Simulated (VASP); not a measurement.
# MnH2O2 (Pyrochroite) (P-3m1) in VASP: notebook

One crystal, MnH2O2 (Pyrochroite), is run at these levels: PBE; tasks: single point.

All numbers are computed with VASP 6.6.1; they aren't measurements. Logs are shortened: lines on timing, memory, paths and dates and some standing lists are left out, and cuts for length are marked.

## 1. Starting point

The structure is trigonal, space group P-3m1 (No. 164). Conventional cell: a = 3.250 Å, b = 3.250 Å, c = 4.480 Å, α = 90.00°, β = 90.00°, γ = 120.00°. Around Mn (site symmetry -3m) lie 6 O at 2.13 Å. O (site symmetry 3m) has 1 H at 0.99 Å as nearest neighbours. H (site symmetry 3m) has 1 O at 0.99 Å as nearest neighbours.

## 2. Single point, PBE, collinear spin, ferromagnetic start

Contents of INCAR:

```
  ADDGRID = F
  ALGO = Normal
  EDIFF = 1E-6
  ENCUT = 500
  GGA = PE
  ISIF = 2
  ISMEAR = 0
  ISPIN = 2
  LASPH = T
  LCHARG = F
  LMAXMIX = 4
  LORBIT = 11
  LREAL = F
  LWAVE = F
  MAGMOM = 4 0 0 0 0
  NELM = 100
  PREC = Normal
  SIGMA = 0.05
```

Contents of KPOINTS:

```
k-points
0
Gamma
  7 7 5
```

Contents of POSCAR:

```
MnH2O2
1.0
    3.2500000000      0.0000000000      0.0000000000
   -1.6250000000      2.8145825623      0.0000000000
    0.0000000000      0.0000000000      4.4800000000
Mn O H
1 2 2
Direct
    0.0320340000      0.0048070000      0.0073130000
    0.6651600000      0.2989960000      0.7797920000
    0.3278260000      0.6568010000      0.2227110000
    0.6398940000      0.3018500000      0.5609210000
    0.3098290000      0.6458780000      0.4516750000
```

Potentials or basis: VASP PAW PBE potentials, release 64 (Mn_pv, O, H).

Started as:

```sh
cat potpaw_PBE.64/Mn_pv/POTCAR potpaw_PBE.64/O/POTCAR potpaw_PBE.64/H/POTCAR > POTCAR
mpirun -np 1 vasp_std > vasp.out
```

OUTCAR:

```text
EDIFF = 1E-6
   ENCUT = 500
   GGA = PE
   ISIF = 2
   ISMEAR = 0
   ISPIN = 2
   LASPH = T
   LORBIT = 11
   LREAL = F
   NELM = 100
   PREC = Normal

 Found    123 irreducible k-points:

 Following reciprocal coordinates:
            Coordinates               Weight
  0.000000  0.000000  0.000000      1.000000
  0.142857  0.000000  0.000000      2.000000
  0.000000  0.142857  0.000000      2.000000
 -0.142857  0.142857  0.000000      2.000000
  0.285714 -0.000000  0.000000      2.000000
  0.000000  0.285714  0.000000      2.000000
   k-points           NKPTS =    123   k-points in BZ     NKDIM =    123   number of bands    NBANDS=     19
   number of dos      NEDOS =    301   number of ions     NIONS =      5
   total plane-waves  NPLWV =   9072
   dimension x,y,z NGX =    18 NGY =   18 NGZ =   28
   dimension x,y,z NGXF=    36 NGYF=   36 NGZF=   56
   ions per type =               1   2   2
   NGX,Y,Z   is equivalent  to a cutoff of   9.21,  9.21, 10.39 a.u.
   NGXF,Y,Z  is equivalent  to a cutoff of  18.41, 18.41, 20.78 a.u.
 SYSTEM =  unknown system
   PREC   = normal    normal or accurate (medium, high low for compatibility)
   ISTART =      0    job   : 0-new  1-cont  2-samecut
   ICHARG =      2    charge: 1-file 2-atom 10-const
   ISPIN  =      2    spin polarized calculation?
   LNONCOLLINEAR =      F non collinear calculations
   LSORBIT =      F    spin-orbit coupling
   LASPH  =      T    aspherical Exc in radial PAW
   ENCUT  =  500.0 eV  36.75 Ry    6.06 a.u.   5.93  5.93  8.17*2*pi/ulx,y,z
   NELM   =    100;   NELMIN=  2; NELMDL= -5     # of ELM steps
   EDIFF  = 0.1E-05   stopping-criterion for ELM
   LREAL  =      F    real-space projection
   EDIFFG = 0.1E-04   stopping-criterion for IOM
   NSW    =      0    number of steps for IOM
   IBRION =     -1    ionic relax: 0-MD 1-quasi-New 2-CG
   NFREE  =      0    steps in history (QN), initial steepest desc. (CG)
   ISIF   =      2    stress and relaxation
   ISYM   =      2    0-nonsym 1-usesym 2-fastsym
   POTIM  = 0.5000    time-step for ionic-motion
   TEBEG  =    0.0;   TEEND  =   0.0 temperature during run
   PSTRESS=    0.0 pullay stress
   NELECT =      27.0000    total number of electrons
   NUPDOWN=      -1.0000    fix difference up-down
   EMIN   =  10.00;   EMAX   =-10.00  energy-range for DOS
   EFERMI =   0.00;   METHOD = LEGACY
   ISMEAR =     0;   SIGMA  =   0.05  broadening in eV -4-tet -1-fermi 0-gaus
   EFERMI_NEDOS =   21; number of points for ismear=-14 and -15
   IALGO  =     38    algorithm
   IMIX   =      4    mixing-type and parameters
     AMIX     =   0.40;   BMIX     =  1.00
     AMIX_MAG =   1.60;   BMIX_MAG =  1.00
  volume/ion in A,a.u.               =       8.20        55.31
  Fermi-wavevector in a.u.,A,eV,Ry     =   1.424528  2.691967 27.610027  2.029280
  Thomas-Fermi vector in A             =   2.545009
   LORBIT       =     11    0 simple, 1 ext, 2 COOP (PROOUT), +10 PAW based schemes
   GGA     = PE    functional components
   LHFCALC =     F    Hartree Fock is set to
   AEXX    =    0.0000 exact exchange contribution
   IVDW    =     0    specifies the selected vdW correction
   LEPSILON=     F    determine dielectric tensor
   LRPA    =     F    only Hartree local field effects (RPA)
 spin polarized calculation
 Gauss-broadening in eV      SIGMA  =   0.05
  energy-cutoff  :      500.00
  volume of cell :       40.98
 maximum number of plane-waves:      1051
   NGX = 11   NGY = 11   NGZ = 17

 number of electron      27.0000046 magnetization       4.9999929

 Free energy of the ion-electron system (eV)
  ---------------------------------------------------
  ext. energy  EPLUGINS =         0.00000000
  ---------------------------------------------------
  free energy    TOTEN  =       -30.90955246 eV

  energy without entropy =      -30.90943584  energy(sigma->0) =      -30.90949415

 E-fermi :   5.4252     XC(G=0): -10.4994

 val. band max:        5.3874996898   @ k =   0.0000   0.0000   0.4000
 cond. band min:       5.4447468077   @ k =   0.0000   0.0000   0.0000
 fundamental gap:      0.0572471179
 Fermi energy:         5.4252132994

 spin component 1

 k-point     1 :       0.0000    0.0000    0.0000
  band No.  band energies     occupation
      1     -45.0155      1.00000
      2     -44.9159      1.00000
      3     -44.9026      1.00000
      4     -16.7806      1.00000
      5     -15.3426      1.00000
      6      -5.4656      1.00000
[... 11 lines left out ...]
     18       9.0697      0.00000
     19      14.1259      0.00000

 k-point     2 :       0.1429    0.0000    0.0000
  band No.  band energies     occupation
      1     -45.0145      1.00000
      2     -44.9214      1.00000
      3     -44.9057      1.00000
      4     -16.6610      1.00000
      5     -15.3736      1.00000
      6      -5.2560      1.00000
[... 11 lines left out ...]
     18       9.8117      0.00000
     19      13.9528      0.00000

 k-point     3 :       0.0000    0.1429    0.0000
  band No.  band energies     occupation
      1     -45.0145      1.00000
      2     -44.9221      1.00000
      3     -44.9050      1.00000
      4     -16.6603      1.00000
      5     -15.3742      1.00000
      6      -5.2551      1.00000
[... 11 lines left out ...]
     18       9.8226      0.00000
     19      13.9647      0.00000

 k-point     4 :      -0.1429    0.1429    0.0000
  band No.  band energies     occupation
      1     -45.0145      1.00000
      2     -44.9177      1.00000
      3     -44.9096      1.00000
      4     -16.6619      1.00000
      5     -15.3719      1.00000
      6      -5.2537      1.00000
[... 11 lines left out ...]
     18       9.7976      0.00000
     19      13.9528      0.00000

 k-point     5 :       0.2857   -0.0000    0.0000
  band No.  band energies     occupation
      1     -45.0123      1.00000
      2     -44.9356      1.00000
      3     -44.9109      1.00000
      4     -16.3598      1.00000
      5     -15.4679      1.00000
      6      -4.6995      1.00000
[... 11 lines left out ...]
     18      11.0623      0.00000
     19      12.9411      0.00000

 k-point     6 :       0.0000    0.2857    0.0000
  band No.  band energies     occupation
      1     -45.0123      1.00000
      2     -44.9370      1.00000
      3     -44.9095      1.00000
      4     -16.3552      1.00000
      5     -15.4727      1.00000
      6      -4.6932      1.00000
[... 11 lines left out ...]
     18      11.0883      0.00000
     19      12.9287      0.00000

 [... further k-points ...]

 spin component 2

 k-point     1 :       0.0000    0.0000    0.0000
  band No.  band energies     occupation
      1     -40.2054      1.00000
      2     -40.0857      1.00000
      3     -40.0744      1.00000
      4     -16.5513      1.00000
      5     -15.1321      1.00000
      6      -5.1141      1.00000
[... 11 lines left out ...]
     18       9.7836      0.00000
     19      15.0869      0.00000

 k-point     2 :       0.1429    0.0000    0.0000
  band No.  band energies     occupation
      1     -40.2038      1.00000
      2     -40.0934      1.00000
      3     -40.0784      1.00000
      4     -16.4341      1.00000
      5     -15.1617      1.00000
      6      -4.9167      1.00000
[... 11 lines left out ...]
     18      10.6402      0.00000
     19      15.0400      0.00000

 k-point     3 :       0.0000    0.1429    0.0000
  band No.  band energies     occupation
      1     -40.2038      1.00000
      2     -40.0943      1.00000
      3     -40.0774      1.00000
      4     -16.4333      1.00000
      5     -15.1624      1.00000
      6      -4.9147      1.00000
[... 11 lines left out ...]
     18      10.6463      0.00000
     19      15.0626      0.00000

 k-point     4 :      -0.1429    0.1429    0.0000
  band No.  band energies     occupation
      1     -40.2038      1.00000
      2     -40.0882      1.00000
      3     -40.0839      1.00000
      4     -16.4350      1.00000
      5     -15.1599      1.00000
      6      -4.9162      1.00000
[... 11 lines left out ...]
     18      10.6349      0.00000
     19      15.0489      0.00000

 k-point     5 :       0.2857   -0.0000    0.0000
  band No.  band energies     occupation
      1     -40.2005      1.00000
      2     -40.1135      1.00000
      3     -40.0845      1.00000
      4     -16.1393      1.00000
      5     -15.2530      1.00000
      6      -4.3923      1.00000
[... 11 lines left out ...]
     18      11.7975      0.00000
     19      14.1227      0.00000

 k-point     6 :       0.0000    0.2857    0.0000
  band No.  band energies     occupation
      1     -40.2005      1.00000
      2     -40.1150      1.00000
      3     -40.0829      1.00000
      4     -16.1344      1.00000
      5     -15.2581      1.00000
      6      -4.3806      1.00000
[... 11 lines left out ...]
     18      11.8129      0.00000
     19      14.1464      0.00000

 [... further k-points ...]

------------------------ aborting loop because EDIFF is reached ----------------------------------------

  FORCE on cell =-STRESS in cart. coord.  units (eV):
  Direction    XX          YY          ZZ          XY          YZ          ZX
  --------------------------------------------------------------------------------------
  -------------------------------------------------------------------------------------
  Total        3.8762587      3.6609327      1.0092524     -0.1658608     -0.1794056      0.1114003
  in kB      151.5472181    143.1287761     39.4579926     -6.4845374     -7.0140891      4.3553351
  external PRESSURE =     111.3779956 kB  Pullay stress =       0.0000000 kB

 VOLUME and BASIS-vectors are now :
 -----------------------------------------------------------------------------
  energy-cutoff  :      500.00
  volume of cell :       40.98
      direct lattice vectors                 reciprocal lattice vectors
     3.250000000  0.000000000  0.000000000     0.307692308  0.177646237  0.000000000
    -1.625000000  2.814582562  0.000000000     0.000000000  0.355292473  0.000000000
     0.000000000  0.000000000  4.480000000     0.000000000  0.000000000  0.223214286

 POSITION                                       TOTAL-FORCE (eV/Angst)
 -----------------------------------------------------------------------------------
      0.09630      0.01353      0.03276        -0.645985     -0.463701     -0.184912
      1.67590      0.84155      3.49347         0.144010      0.355061     -1.422502
     -0.00187      1.84862      0.99775         0.279419      0.006428      3.106129
      1.58915      0.84958      2.51293         0.119634      0.032093      0.316880
     -0.04261      1.81788      2.02350         0.102922      0.070119     -1.815594
 -----------------------------------------------------------------------------------
    total drift:                               -0.001573      0.000271     -0.000566

  FREE ENERGIE OF THE ION-ELECTRON SYSTEM (eV)
  ---------------------------------------------------
  free  energy   TOTEN  =       -30.9095524641 eV

  energy  without entropy=      -30.9094358391  energy(sigma->0) =      -30.90949415

 total charge

# of ion       s       p       d       tot
------------------------------------------
    1        0.218   6.215   4.987  11.419
    2        1.563   3.569   0.000   5.131
    3        1.562   3.546   0.000   5.108
    4        0.608   0.120   0.000   0.727
    5        0.563   0.094   0.000   0.658
--------------------------------------------------
tot          4.513  13.544   4.987  23.044

 magnetization (x)

# of ion       s       p       d       tot
------------------------------------------
    1        0.027   0.030   4.411   4.468
    2        0.019   0.081   0.000   0.100
    3        0.019   0.082   0.000   0.101
    4        0.007   0.003   0.000   0.010
    5        0.009   0.003   0.000   0.011
--------------------------------------------------
tot          0.081   0.199   4.411   4.691
```

It took 61 s on 1 thread of Intel Xeon 6975P-C (Granite Rapids), shared host; peak memory 0.24 GiB.

The run converged, but some of its settings lie outside the range that counts as converged, so its numbers aren't taken as properties of the crystal.

Results:

* Free energy: -30.9096 eV
* Pressure: 11.1 GPa
* Largest force: 3.119 eV/Å
* Band gap on the k mesh: 0.06 eV, indirect (least direct gap 0.22 eV)
* Net moment: 5.00 μB per cell
* Site moments: Mn +4.47; O +0.10; H +0.01 μB
* Valence electrons inside the program's atomic spheres: Mn 11.42; O 5.13, 5.11; H 0.73, 0.66

Caveat: an odd mesh through Γ misses points on the zone boundary, where band edges often lie; a cell with one magnetic atom can't hold antiferromagnetic order, which such compounds often take.

## 3. Single point, PBE, collinear spin, ferromagnetic start

INCAR: that of step 2 with these lines changed.

```diff
@@ -12,3 +12,3 @@
   LORBIT = 11
-  LREAL = F
+  LREAL = Auto
   LWAVE = F
@@ -16,3 +16,3 @@
   NELM = 100
-  PREC = Normal
+  PREC = Accurate
   SIGMA = 0.05
```

KPOINTS is that of step 2.

Contents of POSCAR:

```
MnH2O2
1.0
    3.2500000000      0.0000000000      0.0000000000
   -1.6250000000      2.8145825623      0.0000000000
    0.0000000000      0.0000000000      4.4800000000
Mn O H
1 2 2
Direct
    0.0000000000      0.0000000000      0.0000000000
    0.6666666667      0.3333333333      0.7740000000
    0.3333333333      0.6666666667      0.2260000000
    0.6666666667      0.3333333333      0.5540000000
    0.3333333333      0.6666666667      0.4460000000
```

Potentials or basis: VASP PAW PBE potentials, release 64 (Mn_pv, O, H).

Started as:

```sh
cat potpaw_PBE.64/Mn_pv/POTCAR potpaw_PBE.64/O/POTCAR potpaw_PBE.64/H/POTCAR > POTCAR
mpirun -np 1 vasp_std > vasp.out
```

Run time: 51 s. Hardware: 1 thread of Intel Xeon 6975P-C (Granite Rapids), shared host; peak memory 0.18 GiB.

These settings aren't checked as converged: the numbers below hold their error.

What came out:

- Free energy: -31.0553 eV
- Pressure: 11.0 GPa
- Largest force: 1.258 eV/Å
- Band gap on the k mesh: 0.31 eV, indirect (least direct gap 0.47 eV)
- Net moment: 5.00 μB per cell
- Site moments: Mn +4.48; O +0.10; H +0.01 μB
- Valence electrons inside the program's atomic spheres: Mn 11.39; O 5.13; H 0.72

Caveat: an odd mesh through Γ misses points on the zone boundary, where band edges often lie; a cell with one magnetic atom can't hold antiferromagnetic order, which such compounds often take; forces of over 1 eV/Å show positions far from the minimum, so gaps and moduli don't describe the material at rest.

## 4. Single point, PBE, collinear spin, ferromagnetic start

INCAR is that of step 3.

KPOINTS is that of step 3.

Contents of POSCAR:

```
MnH2O2
1.0
    3.2500000000      0.0000000000      0.0000000000
   -1.6250000000      2.8145825623      0.0000000000
    0.0000000000      0.0000000000      4.4800000000
Mn O H
1 2 2
Direct
    0.0320340000      0.0048070000      0.0073130000
    0.6651600000      0.2989960000      0.7797920000
    0.3278260000      0.6568010000      0.2227110000
    0.6398940000      0.3018500000      0.5609210000
    0.3098290000      0.6458780000      0.4516750000
```

Started as:

```sh
cat potpaw_PBE.64/Mn_pv/POTCAR potpaw_PBE.64/O/POTCAR potpaw_PBE.64/H/POTCAR > POTCAR
mpirun -np 1 vasp_std > vasp.out
```

It took 2.8 min on 1 thread of Intel Xeon 6975P-C (Granite Rapids), shared host; peak memory 0.25 GiB.

These settings aren't checked as converged: the numbers below hold their error.

Results:

- Free energy: -30.9114 eV
- Pressure: 11.1 GPa
- Largest force: 3.120 eV/Å
- Band gap on the k mesh: 0.06 eV, indirect (least direct gap 0.22 eV)
- Net moment: 5.00 μB per cell
- Site moments: Mn +4.47; O +0.10; H +0.01 μB
- Valence electrons inside the program's atomic spheres: Mn 11.42; O 5.13, 5.11; H 0.73, 0.66

Caveat: an odd mesh through Γ misses points on the zone boundary, where band edges often lie; a cell with one magnetic atom can't hold antiferromagnetic order, which such compounds often take.

## 5. The reference run

An earlier run on the cell as given: functional PBE; potentials or basis VASP PAW PBE potentials, release 64 (Mn_pv, O, H); cutoff 520 eV; k mesh 9 × 9 × 6; occupations fermi-dirac, width 0.05 eV; collinear spin, ferromagnetic start; starting moments [4.0, 0.0, 0.0, 0.0, 0.0] μB.

* Pressure: 11.1 GPa
* Largest force: 1.264 eV/Å
* Band gap on the k mesh: 0.29 eV, indirect (least direct gap 0.47 eV)
* Net moment: 5.00 μB per cell
* Site moments: Mn +4.48; O +0.10; H +0.01 μB
* Valence electrons inside the program's atomic spheres: Mn 11.39; O 5.13; H 0.72
